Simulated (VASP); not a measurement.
Runs of VASP 6.6.1 on SrAlSiH. All rows change the cell; the cell of one of them follows. It takes space group P3m1 (No. 156, trigonal). The conventional cell has a = 4.103 Å, b = 4.103 Å, c = 4.890 Å, α = 90.00°, β = 90.00°, γ = 120.00°. Around Sr (site symmetry 3m) lie 3 H at 2.43 Å. Around Al (site symmetry 3m) lie 1 H at 1.73 Å. Si (site symmetry 3m) has 3 Al at 2.41 Å as nearest neighbours. H (site symmetry 3m) is surrounded by 1 Al at 1.73 Å. The cell comes from a database or a generator and needn't be the stable form of this composition.

```csv
cell,gap on the mesh (eV),pressure (GPa),largest force (eV/Å)
"strain -0.030 along x and y, -0.015 along z, atoms carried along",0.56,(b),0.21
"strain -0.030 along x and y, -0.030 along z, atoms carried along",0.52,(a),0.36
"strain +0.030 along x and y, +0.000 along z, atoms carried along",0.47,-5.0,0.10
"strain +0.000 along x and y, +0.030 along z, atoms carried along",0.62,-2.8,0.12
```

Alike in all rows: task single point; level PBEsol; potentials or basis VASP PAW PBE potentials, release 64 (Sr_sv, Al, Si, H); no spin polarisation; k mesh 9 × 9 × 8; cutoff (eV) 520; smearing gaussian 0.05 eV.

**Question.** Fill in the values left out.

**Answer.** (a) 4.5; (b) 3.6.

Caveats: the PAW data sets were made with another functional, which shifts forces and pressure a little; an odd mesh through Γ misses points on the zone boundary, where band edges often lie.

A k mesh can miss the band edges, and the runs leave out spin-orbit coupling on Sr.

Cost: 4 timed runs behind this (PBEsol single point; inputs of 4 atoms) needed 34 to 55 s of wall time each, on one MPI rank of Intel Xeon 6975P-C (Granite Rapids). Launch command: `mpirun -np 1 vasp_std > vasp.out`. The hosts were shared with other jobs, which can slow a run.
